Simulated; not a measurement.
## ZrSe2: ⁹¹Zr NMR of the central transition

Cell: a COD entry, ions relaxed with PBE at fixed cell.

```xyz
3
Lattice="3.7980 0.0000 0.0000 -1.8990 3.2892 0.0000 0.0000 0.0000 6.1920" Properties=species:S:1:pos:R:3 pbc="T T T"
Zr    0.0000    0.0000    0.0000
Se    0.0000    2.1928    1.5773
Se    1.8990    1.0964    4.6147
```

Atom numbers follow the list; atoms alike are taken as one site, whose name carries the number of the first.

The numbers come from a DFT calculation (PBE, plane waves and PAW (field gradients read without the response of the frozen cores, which leaves them typically 4 to 6 % off), scalar-relativistic, 420 eV cutoff, Γ-centred 8×8×5 k-points, Fermi–Dirac smearing 0.02 eV).

⁹¹Zr has I = 5/2 and Q = -176.0 mb (Pyykkö 2018); at 11.7 T its Larmor frequency is ν₀ = 46.5 MHz. Only the quadrupole interaction is simulated: positions count from each site's isotropic chemical shift, and J coupling is left out, as are shift anisotropy and dipolar coupling, which fast spinning averages.

Task: Give C_Q, η, the quadrupolar product P_Q = |C_Q|(1 + η²/3)^½, the second-order isotropic shift and the breadth of the pattern (fast magic-angle spinning) for each Zr site.

Result: 

| site | first shell | C_Q (MHz) | η | P_Q (MHz) | δ_QIS (ppm) | breadth (kHz) |
| --- | --- | --- | --- | --- | --- | --- |
| Zr | 6 Se at 2.70 Å | 10.4 | 0.00 | 10.4 | -303 | 30.2 |

δ_QIS = −(ν_Q²/30ν₀²)[I(I+1) − 3/4](1 + η²/3) × 10⁶ ppm with ν_Q = 3|C_Q|/[2I(2I−1)]; it falls as 1/B₀² in ppm, and the breadth as 1/B₀ in kHz.

The broadest static pattern spans 73 kHz. The table holds for spinning faster than that; slower spinning leaves sidebands.

An axis of threefold or higher order runs through Zr, so V_zz lies along it and η is zero.

Without spin–orbit coupling (the program notes it for Zr) the gradients can shift by some per cent, and by up to a factor of two, as the program warns. With a gap of 0.3 eV on this mesh, the gradients can still move by some per cent as the k-mesh gets denser.

Run time: the run behind this (3 atoms in its input) needed 6.7 s (wall time) on one thread of Intel Xeon 6975P-C (Granite Rapids), with a peak memory of 0.47 GiB. Command: `dft run input.yaml --threads 1 --pin off --max-ram 3072MiB --backend cpu --events-out ev --progress --plain --runs-dir out`. The host was shared with other jobs. The program was a development build.
